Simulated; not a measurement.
**perovskite-structured LaTiO3**

**What was measured.** A cell as deposited of cubic LaTiO3 (space group Pm-3m), temperature not stated, from the Crystallography Open Database (1954), has a = 3.920 Å and 12.05 Å³/atom.

The computed numbers are results of PBE+U (U_eff = 3 eV on Ti 3d), scalar-relativistic (collinear spin) in a plane-wave PAW code at 420 eV, 6×6×6 k-mesh, Gaussian smearing of 0.05 eV; PAW files: the program's generated set soft_2.

```
La Ti O
1.0
     3.99437    0.00000    0.00000
     0.00000    3.99437    0.00000
     0.00000    0.00000    3.99437
La Ti O
1 1 3
Direct
  0.00000 0.00000 0.00000
  0.50000 0.50000 0.50000
  0.00000 0.50000 0.50000
  0.50000 0.50000 0.00000
  0.50000 0.00000 0.50000
```

The start was a prototype's sites filled with these elements; the Crystallography Open Database holds the compound in this structure. The ideal cubic cell shuts out tilts of the octahedra, which such structures often take.

Magnetic state: ferromagnetic, site spin moments La 0.10; Ti 0.60 μB.

The cell above was scaled in volume, with the cubic shape held. Energies are counted from the cell above.

The cell is relaxed to zero pressure at this level.

The electronic state has lower symmetry than the lattice and leaves a non-hydrostatic stress of up to 2.3 GPa in this cell.

```tsv
V (Å³/atom)	ΔE (meV/atom)	P (GPa)	largest moment (μB)
12.04	?	?	?
12.24	8.5	5.7	0.55
12.49	2.3	3.0	0.58
12.75	0.0	-0.1	0.60
13.00	2.4	-3.0	0.61
13.26	9.2	-5.7	0.63
13.64	27.2	-9.3	0.64
14.02	53.1	-12.4	0.66
```

(1) Fill in the withheld row.

(2) Can a bulk modulus be trusted from these points?

Answers:

(1) ΔE (meV/atom): 17.1, P (GPa): 8.6, largest moment (μB): 0.52.

(2) No. The energies are smooth (scatter 0.14 meV/atom), but the fit's B0′ of 1.5 is out of the usual range: the curve is too flat or too lopsided over this range, or mesh noise enters, and a third-order form can't fix it.

The site moment grows with the volume while the cell's moment hardly changes: with less mixing between neighbours the spin density draws onto the magnetic atoms.

**Against experiment.** PBE+U gives 3.994 Å and 12.75 Å³/atom, +5.8 % in volume (+1.9 % in length) from the database's cell. PBE tends to overestimate volumes, and a Hubbard U, which takes the open shell out of the bonding, usually adds to that. The database's entry may also be off.

Open d and f shells can converge to several self-consistent states; this is the one that the run reached. Spin–orbit coupling, which matters for such heavy elements, is left out. The order of the orbitals lowers the symmetry, along an axis that is one of several equivalent ones. Site moments are of spin, integrated over atomic spheres. Only parallel moments were tried, so the real magnetic order may be another. The run is a metal.

Timing: 8 of the runs behind this (inputs of 5 atoms) took 19 to 60 s of wall time each (median 27 s), on 4 threads of AMD EPYC (Zen 3). Launch command: `dft run input.yaml --threads 4 --pin off --max-ram 8192MiB --backend cpu --events-out ev --progress --plain --runs-dir out`. The hosts were shared, and the program was a development build.
